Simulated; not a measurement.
Crystal: Hf2Cu.

```xyz
3
Lattice="-1.5848 1.5848 5.5667 1.5848 -1.5848 5.5667 1.5848 1.5848 -5.5667" Properties=species:S:1:pos:R:3 pbc="T T T"
Hf    0.0000    0.0000    7.3480
Hf    0.0000    0.0000    3.7853
Cu    0.0000    0.0000    0.0000
```

| Item | Value |
| --- | --- |
| Program | unnamed code |
| Task | single point |
| Functional | PBE |
| Potentials or basis | built-in PAW |
| Cutoff | 420 eV (not typed: the program's choice for these potentials) |
| k mesh | 12 × 12 × 12 |
| Occupations | fermi-dirac, width 0.05 eV |
| Spin | no spin polarisation |

On this cell: pressure 2.2 GPa; largest force 0.703 eV/Å; band gap on the k mesh none (metal or under the smearing width).

The same run follows on a disturbed copy (atoms moved at random, drawn with an rms of 0.05 Å):

```
CELL_PARAMETERS angstrom
-1.58475 1.58475 5.56665
1.58475 -1.58475 5.56665
1.58475 1.58475 -5.56665
ATOMIC_POSITIONS crystal
Hf 0.64860 0.65211 0.98380
Hf 0.34552 0.34924 0.01532
Cu 0.98084 0.00569 0.99003
```

Task: What changes?

Result: The energy (extrapolated to zero smearing) moves by +3.6 meV/atom; pressure 2.2 GPa; largest force 0.739 eV/Å; band gap on the k mesh none (metal or under the smearing width).

Forces on the atoms (eV/Å):
```
Hf   0.322  0.199 -0.618
Hf  -0.257 -0.377  0.582
Cu  -0.065  0.178  0.036
```

Stress tensor (GPa, compression positive):
```
 1.99  0.04 -0.79
 0.04  1.97 -0.75
-0.79 -0.75  2.57
```

Timing: of two timed runs behind this (PBE single point; inputs of 3 atoms), the shorter needed 4.2 s of wall time and the longer 45 s, on 2 threads of AMD EPYC 9R45 (Zen 5). Launch command: `dft run input.yaml --threads 2 --pin off --max-ram 5120MiB --backend cpu --events-out ev --progress --plain --runs-dir out`. The hosts were shared, and the program was a development build.
